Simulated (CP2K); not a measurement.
Crystal: SiO2.

```
Si O
1.0
     4.91656    0.00000    0.00000
    -2.45828    4.25786    0.00000
     0.00000    0.00000    5.43163
Si O
3 6
Cartesian
  2.3049 0.0000 3.6211
  1.3058 2.2618 0.0000
  -1.1524 1.9961 1.8105
  3.2409 0.6154 2.4561
  2.7632 2.4989 0.6455
  1.3708 1.1435 4.2666
  0.3049 1.7589 1.1650
  0.7826 3.6424 4.7861
  -1.0875 3.1144 2.9756
```

The cell comes from a database or a generator and needn't be the stable form of this composition.

Base run:

| Item | Value |
| --- | --- |
| Program | CP2K 2026.2 |
| Functional | optB88-vdW |
| Potentials or basis | POTENTIAL_UZH Si GTH-PBE-q4, O GTH-PBE-q6; DZVP-MOLOPT-PBE-GTH basis |
| Density cutoff | 11565 eV |
| k mesh | 5 × 5 × 4 |
| Occupations | fermi-dirac, width 0.05 eV |
| Spin | no spin polarisation |

Its results: band gap on the k mesh 6.56 eV, indirect (least direct gap 6.87 eV); pressure 3.7 GPa; largest force 0.366 eV/Å.

After a change of settings the same cell gave: band gap on the k mesh 7.04 eV, indirect (least direct gap 7.35 eV); pressure 0.7 GPa; largest force 0.310 eV/Å. Which change was it?
A. functional from optB88-vdW to SCAN
B. functional from optB88-vdW to LDA
C. functional from optB88-vdW to vdW-DF-cx
D. functional from optB88-vdW to PBEsol

A.

Caveats: the potentials were made for another functional, which shifts forces and pressure; an odd mesh through Γ misses points on the zone boundary, where band edges often lie; the basis of atomic orbitals isn't converged, which shifts pressures, moduli and gaps.

Time and hardware: 7 timed runs behind this (inputs of 9 atoms) took 1.7 to 4.8 min of wall time each (median 2 min), on one thread of Intel Xeon 6975P-C (Granite Rapids). For example: LDA single point, 1.7 min; PBEsol single point, 1.9 min; PBE single point, 1.9 min; vdW-DF-cx single point, 2 min; optB88-vdW single point, 2.1 min; SCAN single point, 4.8 min. Each time covers all that its run computed. The hosts were shared with other jobs, which can slow a run.
